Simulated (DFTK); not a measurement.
TiPt:

```
Pt Ti
1.0
     3.19200    0.00000    0.00000
     0.00000    3.19200    0.00000
     0.00000    0.00000    3.19200
Pt Ti
1 1
Direct
  0.00000 0.00000 0.00000
  0.50000 0.50000 0.50000
```

```yaml
Program: DFTK 0.8.2
Task: single point
Functional: PBE
Potentials_or_basis: dojo.nc.sr.pbe.v0_4_1.standard.upf (PBE)
Cutoff: 1143 eV
k_mesh: 8 × 8 × 8
Occupations: fermi-dirac, width 0.05 eV
Spin: no spin polarisation
```

On this cell: pressure -2.1 GPa; largest force zero by symmetry; band gap on the k mesh none (metal or under the smearing width).

The same run follows on a disturbed copy (atoms moved at random, drawn with an rms of 0.05 Å):

```xyz
2
Lattice="3.1920 0.0000 0.0000 0.0000 3.1920 0.0000 0.0000 0.0000 3.1920" Properties=species:S:1:pos:R:3 pbc="T T T"
Pt   -0.0107    0.0421   -0.0103
Ti    1.5562    1.6308    1.5522
```

**Question.** What changes?

**Answer.** The energy (extrapolated to zero smearing) moves by +1.3 meV/atom; pressure -2.0 GPa; largest force 0.109 eV/Å; band gap on the k mesh none (metal or under the smearing width).

Forces in eV/Å, atoms in the order of the input:
```
Pt  -0.071 -0.018 -0.081
Ti   0.070  0.018  0.081
```

Run times: of two timed runs behind this (PBE single point; inputs of 2 atoms), the shorter took 1.9 min of wall time and the longer 20 min, on one thread of AMD EPYC 9R14 (Zen 4). Launch command: `julia --threads=1 run.jl`. The hosts were shared with other jobs.
